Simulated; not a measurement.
GaN:

```
Ga N
1.0
     0.00000    2.13524    2.13524
     2.13524    0.00000    2.13524
     2.13524    2.13524    0.00000
Ga N
1 1
Direct
  0.00000 0.00000 0.00000
  0.50000 0.50000 0.50000
```

Measurements of this composition are mostly on another form, of space group No. 186.

| Property | Result |
| --- | --- |
| Program | unnamed code |
| Task | single point |
| Functional | PBE |
| Potentials or basis | all-electron LAPW, scalar-relativistic |
| Cutoff | 347 eV (chosen from the basis error) |
| Basis error allowed | 0.001 eV/atom |
| k mesh | 11 × 11 × 11 |
| Occupations | fermi-dirac, width 0.05 eV |
| Spin | no spin polarisation |

On this cell: pressure -0.3 GPa; largest force zero by symmetry; band gap on the k mesh 0.55 eV, indirect (least direct gap 2.38 eV).

The same run follows on a disturbed copy (atoms moved at random, drawn with an rms of 0.05 Å):

```
Ga N
1.0
     0.00000    2.13524    2.13524
     2.13524    0.00000    2.13524
     2.13524    2.13524    0.00000
Ga N
1 1
Direct
  0.99088 0.01270 0.00046
  0.50396 0.47692 0.50619
```

Task: What does the disturbed cell give?

Result: The energy moves by +3.7 meV/atom; pressure 0.5 GPa; largest force 0.167 eV/Å; band gap on the k mesh 0.57 eV, indirect (least direct gap 2.35 eV).

Forces on the atoms (eV/Å):
```
Ga  -0.123  0.070 -0.087
N    0.123 -0.070  0.087
```

Stress tensor (GPa, compression positive):
```
 1.15 -0.04  0.04
-0.04  0.09 -0.03
 0.04 -0.03  0.40
```

Caveats: an odd mesh through Γ misses points on the zone boundary, where band edges often lie.

Of two timed runs behind this (PBE single point; inputs of 2 atoms), the shorter took 4.8 s of wall time and the longer 72 s, on one thread of Intel Xeon 6975P-C (Granite Rapids). Launch command: `dft run input.yaml --threads 1 --pin off --max-ram 3072MiB --backend cpu --events-out ev --progress --plain --runs-dir out`. The hosts were shared, so the times are rough. The program was a development build.
